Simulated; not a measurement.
# Debugging a calculation of Ni$_{3}$Ge

Intended: Ni$_{3}$Ge, r2SCAN, plane waves and PAW. The input:

```yaml
crystal:
  lattice:
    - [3.5303341067, 0.0, 0.0]
    - [0.0, 3.5303341067, 0.0]
    - [0.0, 0.0, 3.5303341067]
  atoms:
    - { symbol: Ni, position: [0.5, 0.0, 0.5] }
    - { symbol: Ni, position: [0.0, 0.5, 0.5] }
    - { symbol: Ni, position: [0.5, 0.5, 0.0] }
    - { symbol: Ge, position: [0.0, 0.0, 0.0] }
basis:
  ecutwfc: 500
kpoints:
  mp_grid: { grid: [12, 12, 12] }
hamiltonian:
  xc: r2scan
scf:
  occupations: { method: gaussian, width: 0.1 }
  max_iter: 2
  convergence: { accept_max_iter: true }
  initial_density: { chi_scale: 0, normalization: atom }
output:
  forces: true
  stress: true
  eigenvalues: true
```

Command:

```bash
dft run input.yaml --threads 1 --pin off --max-ram 2560MiB --backend cpu --events-out ev --progress --plain --runs-dir out
```

From the log (HF is the Harris–Foulkes energy, dr2 the density residual in eV):

```text
Warning: output.stress: scf.convergence.accept_max_iter lets an SCF close with its threshold on dr2 unmet. What such a close leaves in the stress no threshold then bounds, and a free energy that looks settled does not show it. To mend it, remove scf.convergence.accept_max_iter
Pseudopotential: Ni, paw, valence charge 18, recommended cutoff 500 eV (meta_gga)
Pseudopotential: Ge, paw, valence charge 14, recommended cutoff 500 eV (meta_gga)
Crystal: 4 atoms, lattice volume = 43.999 Å³
Basis set: ecut = 500 eV, 1141 PW (Γ), exchange–correlation on 108×108×108 points (64 copies of the dense FFT grid, shifted against one another)
Bands: 41, of which v1, the nominal top of the filled ones, is band 34 counted from 1 (33 counted from 0)
Symmetry: 48 space group operations
Space group: Pm-3m (ITA 221), of the structure as read, at distance tolerance 3.5e-5 Å
k-points: 84 of 1728
PAW frozen core: Ni, regenerated for the run's functional (the file was generated under x = pbe(κ = 0.804, μ = 0.2195), c = pbe(β = 0.0667))
PAW frozen core: Ge, regenerated for the run's functional (the file was generated under x = pbe(κ = 0.804, μ = 0.2195), c = pbe(β = 0.0667))
Initial density: superposition of atomic densities
SCF iter   1: HF=-21840.426198 eV  Δρ=1.31e-1  dr2=6.37e0  dr2_τ=1.52e-1
SCF iter   2: F=-21839.069446 eV  HF=-21840.132597 eV  Δρ=5.81e-2  dr2=7.10e-1  dr2_τ=2.96e-2
stopped at the declared iteration budget: scf.max_iter = 2 spent with dr2 = 7.1e-1 eV against the standard gate 1.0e-7 eV; furthest over that gate: onsite_residual = 7.6e-1 eV (scf.convergence.accept_max_iter; the run is reported unconverged — every observable carries the unconverged density's error)
SCF 1 stopped at its iteration budget after 2 iterations (unconverged): F = -21839.069446 eV  dr2 = 7.10e-1
SCF stopped at the declared iteration budget after 2 iterations (unconverged)
the last check of whether an eigenvalue changes by more than its tolerance under the output density was not made (not_closed_by_the_thresholds)
Free energy (F): -21839.069446 eV
E sigma→0 (E₀):  -21839.064290 eV
Entropy (-TS):   -0.010313 eV (-2.578 meV/atom)
Fermi energy:    18.817932 eV
--- Forces (eV/Å), atoms counted from 1 ---
  atom   1  Ni     0.00000000     0.00000000     0.00000000
  atom   2  Ni     0.00000000    -0.00000000     0.00000000
  atom   3  Ni     0.00000000    -0.00000000    -0.00000000
  atom   4  Ge     0.00000000     0.00000000    -0.00000000
--- Stress (GPa, compression-positive) ---
       -1.300571       0.000000       0.000000
        0.000000      -1.300571       0.000000
        0.000000       0.000000      -1.300571
  P = ⅓ Tr σ = -1.3006 GPa (-13.006 kbar)
```

Problem. What is the cause?
A. Cartesian positions typed as fractional ones
B. No spin polarisation on a magnet
C. An unconverged density accepted at the iteration limit
D. A charge on a gapped cell under fixed occupations
E. Plain mixing at a large step in a long cell

Solution. C. The numbers come from a density that isn't self-consistent. The cure is a higher limit and no acceptance.

Mended input, as a difference (which also takes the starting density of the reference run):

```diff
 scf:
-  max_iter: 2
-  convergence: { accept_max_iter: true }
-  initial_density: { chi_scale: 0, normalization: atom }
```

Result of the mended run: no gap, a pressure of 0.42 GPa.

Time of the mended run: 12 s on 1 thread of Intel(R) Xeon(R) 6975P-C (Granite Rapids) (shared host), peak memory 0.53 GiB.